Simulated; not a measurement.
Crystal: SrNbO3.

```
Nb Sr O
1.0
     4.06969    0.00000    0.00000
     0.00000    4.06969    0.00000
     0.00000    0.00000    4.06969
Nb Sr O
1 1 3
Cartesian
  0.0000 0.0000 0.0000
  2.0348 2.0348 2.0348
  2.0348 0.0000 0.0000
  0.0000 0.0000 2.0348
  0.0000 2.0348 0.0000
```

The cell comes from a database or a generator and needn't be the stable form of this composition.

- Program: an electronic-structure code
- Task: single point
- Functional: PBEsol
- Potentials or basis: all-electron LAPW, scalar-relativistic
- Cutoff: 377 eV (chosen from the basis error)
- Basis error allowed: 0.001 eV/atom
- k mesh: 7 × 7 × 7
- Occupations: fermi-dirac, width 0.05 eV
- Spin: no spin polarisation

On this cell: pressure -6.8 GPa; largest force zero by symmetry; band gap on the k mesh none (metal or under the smearing width).

The same run follows on a disturbed copy (atoms moved at random, drawn with an rms of 0.05 Å):

```xyz
5
Lattice="4.0697 0.0000 0.0000 0.0000 4.0697 0.0000 0.0000 0.0000 4.0697" Properties=species:S:1:pos:R:3 pbc="T T T"
Nb    0.0035   -0.0381    0.0264
Sr    2.0381    2.0963    2.0152
O     2.0736   -0.0612    0.0183
O    -0.0234   -0.0088    2.0484
O    -0.0665    2.0376   -0.0461
```

**Question.** What changes?

**Answer.** The energy (extrapolated to zero smearing) moves by +15.1 meV/atom; pressure -6.3 GPa; largest force 0.892 eV/Å; band gap on the k mesh none (metal or under the smearing width).

Forces in eV/Å, atoms in the order of the input:
```
Nb  -0.032  0.633 -0.538
Sr   0.093 -0.114  0.119
O   -0.873  0.166  0.082
O    0.300 -0.098 -0.061
O    0.511 -0.586  0.397
```

Stress tensor (GPa, compression positive):
```
-6.31 -0.07 -0.02
-0.07 -6.15 -0.06
-0.02 -0.06 -6.51
```

Caveats: an odd number of electrons without spin polarisation forces a metal; a magnetic or distorted state may lie lower.

Time and hardware: of two timed runs behind this (PBEsol single point; inputs of 5 atoms), the shorter took 6.1 s of wall time and the longer 58 s, on 4 threads of Intel Xeon 6975P-C (Granite Rapids). Launch command: `dft run input.yaml --threads 4 --pin off --max-ram 12288MiB --backend cpu --events-out ev --progress --plain --runs-dir out`. The hosts were shared, and the program was a development build.
